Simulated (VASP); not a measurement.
# G0W0 for 7 compounds in the rock-salt structure

PBE, GW, VASP 6.6.1. GW scheme: G0W0; Iterations: 1.

| System | Quasiparticle gap on the mesh (eV) | Gap of the starting point on the mesh (eV) | Quasiparticle gap at the zone centre (eV) | Starting gap at the zone centre (eV) |
|---|---|---|---|---|
| LiH | 5.03 | 3.02 | 22.63 | 20.76 |
| GaN | 3.00 | 2.07 | 3.16 | 2.27 |
| MgO | 7.51 | 4.84 | 7.51 | 4.84 |
| CaO | 5.94 | 3.65 | 6.39 | 4.73 |
| NiO | 2.26 | 1.36 | 2.94 | 2.37 |
| BaO | 3.06 | 1.97 | 5.35 | 4.20 |
| LiF | 13.53 | 9.04 | 13.53 | 9.04 |

Limits: for MgO, CaO, BaO, LiF: the gaps are those between levels on the mesh, so a band edge that lies off it isn't seen; for GaN, NiO: the gaps are those between levels on the mesh, so a band edge that lies off it isn't seen; an odd mesh misses the points of the zone boundary, where band edges often lie; for GaN: this is another structure than the stable one of the compound.

## Input for LiF

INCAR.step1:
```
PREC = Accurate
ENCUT = 600
ISMEAR = 0
SIGMA = 0.05
LASPH = True
LREAL = False
GGA = PE
ALGO = Normal
EDIFF = 1E-8
NELM = 150
LWAVE = True
LCHARG = False
KPAR = 4
```

INCAR.step2, as INCAR.step1 but for:
```
- ALGO = Normal
- NELM = 150
+ ALGO = Exact
+ NELM = 1
+ ISTART = 1
+ NBANDS = 108
+ LOPTICS = True
```

INCAR.step3:
```
PREC = Accurate
ENCUT = 600
ISMEAR = 0
SIGMA = 0.05
LASPH = True
LREAL = False
GGA = PE
ALGO = EVGW0
NBANDS = 108
NBANDSGW = 8
ENCUTGW = 200
NOMEGA = 96
PRECFOCK = Fast
ISTART = 1
LWAVE = False
LCHARG = False
NELMGW = 1
OMEGAMAX = 20
KPAR = 4
```

KPOINTS:
```
k-points
0
Gamma
  4 4 4
```

POSCAR:
```
LiF
1.0
    0.0000000000      2.0140000000      2.0140000000
    2.0140000000      0.0000000000      2.0140000000
    2.0140000000      2.0140000000      0.0000000000
F Li
1 1
Direct
    0.5000000000      0.5000000000      0.5000000000
    0.0000000000      0.0000000000      0.0000000000
```

Commands (each step's output is kept before the next begins):
```
cat potpaw_PBE.64/F_GW/POTCAR potpaw_PBE.64/Li_GW/POTCAR > POTCAR
cp INCAR.step1 INCAR
mpirun -np 4 vasp_std > vasp.out
cp INCAR.step2 INCAR
mpirun -np 4 vasp_std > vasp.out
cp INCAR.step3 INCAR
mpirun -np 4 vasp_std > vasp.out
```

Run times: 7 timed runs behind this (inputs of 2 to 4 atoms) took 8.4 s to 2.7 min of wall time each (median 35 s), on 4 MPI ranks of various AMD EPYC and Intel Xeon processors. The hosts were shared, so the times are rough.
